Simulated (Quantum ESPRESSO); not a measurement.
This Quantum ESPRESSO 7.5 run on NaHO needs a look.

pw.in

```
&CONTROL
  calculation = 'scf'
  prefix = 'pwscf'
  outdir = './tmp'
  pseudo_dir = './pseudo'
  tprnfor = .true.
  tstress = .true.
  disk_io = 'nowf'
/
&SYSTEM
  ibrav = 0
  nat = 3
  ntyp = 3
  ecutwfc = 69
  ecutrho = 552
  nbnd = 14
  input_dft = 'pbesol'
  occupations = 'smearing'
  smearing = 'fd'
  degauss = 0.00367493
/
&ELECTRONS
  conv_thr = 6d-10
  electron_maxstep = 100
  mixing_beta = 0.5
/
ATOMIC_SPECIES
Na    22.9898 X.missing.UPF
O     15.9990 O.pbe-n-kjpaw_psl.0.1.UPF
H      1.0080 H.pbe-rrkjus_psl.1.0.0.UPF
CELL_PARAMETERS angstrom
   1.9056533842    1.1002294943    2.5405123348
  -1.9056533842    1.1002294943    2.5405123348
   0.0000000000   -2.2004589887    2.5405123348
ATOMIC_POSITIONS crystal
Na     0.0140300000    0.0140300000    0.0140300000
O      0.4858690000    0.4858690000    0.4858690000
H      0.6133060000    0.6133060000    0.6133060000
K_POINTS automatic
9 9 9 0 0 0
```

Potentials or basis: SSSP 1.3 efficiency PBE.

The run is started by

```bash
$ OMP_NUM_THREADS=1 mpirun -n 2 pw.x -nk 2 -in pw.in > pw.out
```

pw.out:

```text
This program is part of the open-source Quantum ESPRESSO suite
     for quantum simulation of materials; please cite
         "P. Giannozzi et al., J. Phys.:Condens. Matter 21 395502 (2009);
         "P. Giannozzi et al., J. Phys.:Condens. Matter 29 465901 (2017);
         "P. Giannozzi et al., J. Chem. Phys. 152 154105 (2020);
     in publications or presentations arising from this work. More details at

 %%%%%%%%%%%%%%%%%%%%%%%%%%%%%%%%%%%%%%%%%%%%%%%%%%%%%%%%%%%%%%%%%%%%%%%%%%%%%%
     Error in routine readpp (1):
     file ./pseudo/X.missing.UPF not found
 %%%%%%%%%%%%%%%%%%%%%%%%%%%%%%%%%%%%%%%%%%%%%%%%%%%%%%%%%%%%%%%%%%%%%%%%%%%%%%

     stopping ...

"abort". This may have caused other processes in the application to be
```

Question: Diagnose the run.

Answer: The program refused the input. The input holds a flaw that was put in on purpose: missing potential file.

Cost: the PBEsol single point behind this (3 atoms in its input) lasted 0.79 s of wall time on 2 MPI ranks of Intel Xeon at 2.5 GHz (Skylake/Cascade Lake). The host was shared with other jobs.
